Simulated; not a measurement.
**TiSi2: the effect of functional**

TiSi2:

```
Ti Si
1.0
     0.00000    4.11752    4.26290
     2.38951    0.00000    4.26290
     2.38951    4.11752    0.00000
Ti Si
2 4
Direct
  0.75000 0.75000 0.75000
  0.50000 0.50000 0.50000
  0.41257 0.08743 0.41257
  0.08743 0.41257 0.08743
  0.16257 0.83743 0.16257
  0.83743 0.16257 0.83743
```

The cell is a database's computed one.

Alike in all runs:

```yaml
Program: an electronic-structure code
Task: band structure
Potentials_or_basis: all-electron LAPW, scalar-relativistic
Cutoff: 218 eV (chosen from the basis error)
Basis_error_allowed: 0.002 eV/atom
k_mesh: 7 × 7 × 7
Occupations: fermi-dirac, width 0.05 eV
Spin: no spin polarisation
```

| functional | pressure (GPa) | largest force (eV/Å) |
| --- | --- | --- |
| PBEsol | -2.0 | 0.05 |
| LDA | -5.1 | 0.06 |
| r2SCAN | ? | ? |

Question: What does the run with functional r2SCAN give?

Answer: Pressure -0.2 GPa; largest force 0.02 eV/Å.

Runs at the PBE level aren't shown here.

Wall-clock times with 6 atoms in the input: LDA band structure, 19 s; PBEsol band structure, 20 s; r2SCAN band structure, 22 s. They ran on 4 threads of Arm Neoverse V1. This isn't a like-for-like benchmark. The hosts were shared with other jobs. The program was a development build.
